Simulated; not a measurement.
**NaSbTe$_{2}$ at several levels of theory**

One geometry, relaxed with PBE, and single points on it; plane waves with PAW potentials, scalar-relativistic unless the row names spin-orbit coupling. No spin polarisation. Meshes are on the primitive cell of 4 atoms. Gaps are the least over mesh and band path; pressure is positive in compression. Smearing is Gaussian, 0.02 eV.

```cif
data_structure
_symmetry_space_group_name_H-M 'R-3m:H'
_symmetry_Int_Tables_number 166
_cell_length_a 4.4296
_cell_length_b 4.4296
_cell_length_c 22.8667
_cell_angle_alpha 90.000
_cell_angle_beta 90.000
_cell_angle_gamma 120.000
_cell_volume 388.56
loop_
_atom_site_label
_atom_site_type_symbol
_atom_site_symmetry_multiplicity
_atom_site_Wyckoff_symbol
_atom_site_fract_x
_atom_site_fract_y
_atom_site_fract_z
_atom_site_occupancy
Na1 Na 3 a 0.00000 0.00000 0.00000 1
Sb1 Sb 3 b 0.66667 0.33333 0.83333 1
Te1 Te 6 c 0.33333 0.66667 0.91021 1
```

```tsv
level	cutoff (eV)	k mesh	gap (eV)	pressure (GPa)	rough cost with bands (core-min)
PBE	420	9×9×9	0.71	0.0	1.7
r2SCAN	500	9×9×9	0.96	-0.6	2.6
PBE with spin-orbit coupling	420	9×9×9	0.58	0.1	5
PBEsol	420	9×9×9	0.65	-1.7	1.7
```

Spin-orbit coupling is left out except in a row that names it, which matters for the bands of heavy elements.

Hardware used for the timed runs behind this: one thread of Arm Neoverse V2. The hosts were shared with other jobs. The program was a development build.
